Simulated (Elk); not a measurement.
**HgF with the speed of light scaled**

```
CELL_PARAMETERS angstrom
-1.83000 1.83000 5.45000
1.83000 -1.83000 5.45000
1.83000 1.83000 -5.45000
ATOMIC_POSITIONS crystal
Hg 0.11100 0.11100 0.00000
Hg 0.88900 0.88900 0.00000
F 0.32300 0.32300 0.00000
F 0.67700 0.67700 0.00000
```

The cell is entry 9008977 of the Crystallography Open Database, unrelaxed.

Computed with Elk 11.2.3 (with local patches); functional LDA, scalar-relativistic. Settings: a Γ-centred 10×10×10 k mesh, Fermi–Dirac smearing of 0.054 eV, R·Kmax = 7.5, lmax = 8, sphere radii Hg 2.17, F 1.55 bohr, no spin polarisation. Methods: all-electron APW+lo with Dirac cores.

Spin–orbit coupling is left out of the bands (the Dirac cores keep it), which matters for the heavy atoms. The Elk basis is close to the shipped one, so empty levels can be off by a tenth of an eV or more.

The speed of light is multiplied by the factor in the first column at a fixed cell: 100 is the non-relativistic limit, and factors under 1 make relativity stronger than in nature. Core levels are depths below the Fermi level (valence top where gapped); d and s states are counted within 12 eV under the Fermi level.

```csv
c/c0,gap (eV),Hg 5s (eV),Hg 4p splitting (eV),centre of filled d (eV),filled s in the sphere (e),"sphere electrons − Z, Hg"
1,1.25,112.7,104.33,-5.04,0.45,-2.826
1.5,0.47,98.1,39.57,-6.94,?,-2.846
2,0.16,94.0,21.16,-7.62,0.31,-2.850
3,0.00,91.4,9.08,-8.10,0.29,-2.853
100,0.00,89.3,0.01,-8.47,0.28,-2.854
```

**Question.** Fill in "filled s in the sphere (e)" for the row "1.5".

**Answer.** 0.34.

**Question.** How does the Hg 4p splitting scale with c?

**Answer.** From c/c0 = 1 to 3 it falls from 104.33 to 9.08 eV, a power of c^-2.22. First-order theory gives c^−2; the excess comes from higher orders in (Z/c)², which pull the p1/2 state in.

Cost: 5 timed runs behind this (inputs of 4 atoms) took 6.8 to 7.4 min of wall time each (median 6.9 min), on one thread of Arm Neoverse N1. Launch command: `OMP_NUM_THREADS=1 elk`. The hosts were shared with other jobs, which can slow a run.
